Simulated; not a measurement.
A crystal relaxed with r2SCAN has space group I4/mmm (No. 139) and a = 4.101 Å, c = 6.806 Å.

```csv
atom,site,x,y,z
Xx,2a,0.0000,0.0000,0.0000
C,4e,0.0000,0.0000,0.4080
```

r2SCAN gives an indirect gap of 2.00 eV, from Γ–M (0.78 of the way from Γ) to X; the least direct gap is 2.80 eV at X. The HSE06 gap is indirect, 2.95 eV (Γ–M (0.78 of the way from Γ) to X), below the direct gap of 3.80 eV at X. Meshes: r2SCAN 8×8×8, HSE06 6×6×6. r2SCAN's ε∞ is 3.1 along x and y, 3.8 along z.

Q: Which element is Xx?
A. Sr
B. Be
C. Ca
D. Mg

A: A. Xx is Sr: SrC2 (I4/mmm) from a database structure. Sr has 10 C at 2.78–2.97 Å; C has 1 C at 1.25 Å and 5 Sr at 2.78–2.97 Å.

No spin polarisation and no zero-point or thermal motion.

Where an edge lies off the special points, it is a point of the mesh or the k point where a search put PBE's edge or least direct gap, reused for the other functionals, whose own edges may lie a little apart.

The meshes of the hybrids are coarse, so their gaps aren't converged to the digits shown.

Timing: 8 timed runs behind this (inputs of 3 atoms) took 3.4 s to 3.1 min of wall time each (median 22 s), on 2 threads of Arm Neoverse N1. The hosts were shared with other jobs. The program was a development build.
